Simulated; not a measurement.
# LaCoO₃

Level of theory: DFT, PBE, scalar-relativistic, collinear spin; plane waves to 420 eV with PAW datasets, 6×6×6 k-mesh, Gaussian smearing of 0.05 eV. The datasets are the program's generated set soft_2.

```
La Co O
1.0
     4.65721   -2.74606    0.00565
     4.65721    2.74606    0.00565
    -3.04435    0.00000    4.46904
La Co O
2 2 6
Direct
  0.74959 0.25041 0.25000
  0.25041 0.74959 0.75000
  0.00000 0.50000 0.00000
  0.50000 0.00000 0.50000
  0.30716 0.69284 0.25000
  0.69284 0.30716 0.75000
  0.19145 0.25198 0.69138
  0.74802 0.80855 0.80862
  0.80855 0.74802 0.30862
  0.25198 0.19145 0.19138
```

The chain of runs began from a cell as deposited in COD, expanded in volume.

Magnetic state: ferromagnetic, site spin moments Co 1.24 μB.

The cell is relaxed to zero pressure at this level.

The cell has space group C2/c (read at 0.01 Å). In it the stress is -0.01, -0.01, -0.02, 0.00, 0.01, 0.00 GPa and the largest force component 0.001 eV/Å. Each change below starts from this cell, without further relaxation. Stress is in GPa, positive in compression, in the order xx, yy, zz, yz, xz, xy; energies are counted from the cell above and are free energies with the smearing's entropy, which match forces and stress in a metal.

Question: What happens when atom 3 (Co) is moved by 0.08 Å along z?

Answer: The energy changes by 54.0 meV per cell, and the force on it along the shift is -1.343 eV/Å (−F/u = 16.79 eV/Å²). Stress: 0.23, 0.26, 0.15, 0.07, -0.01, -0.03.
```tsv
atom	Fx (eV/Å)	Fy	Fz
La1	-0.011	-0.030	0.079
La2	-0.005	-0.026	0.098
Co3	-0.011	-0.003	-1.343
Co4	0.013	0.159	0.122
O5	0.177	-0.027	0.180
O6	0.077	-0.012	0.132
O7	-0.022	0.018	0.136
O8	-0.029	-0.075	0.157
O9	-0.107	0.130	0.242
O10	-0.081	-0.134	0.198
```
In a harmonic crystal the energy would rise by −½F·u = ½ × 16.79 × 0.08² eV = 53.7 meV, which matches.

1 further change ended in another electronic state and is left out.

Scalar-relativistic only: spin–orbit splittings of the heavy atoms' levels are missing. The run wasn't fully tested for a lower electronic state. Site moments are of spin, integrated over atomic spheres. Compounds of this kind are often insulators, Mott or charge-transfer ones with an open 3d shell, so the metal found may come from the functional, which lacks a U or exact exchange, or from the structure. No antiparallel order was tried.

Timing: of two timed runs behind this (inputs of 10 atoms), the shorter took 55 s of wall time and the longer 77 s, on 4 threads of Intel Xeon Platinum 8259CL (Skylake/Cascade Lake). Among them: PBE single point, 55 s. Launch command: `dft run input.yaml --threads 4 --pin off --max-ram 8192MiB --backend cpu --events-out ev --progress --plain --runs-dir out`. The hosts were shared, so the times are rough. The program was a development build.
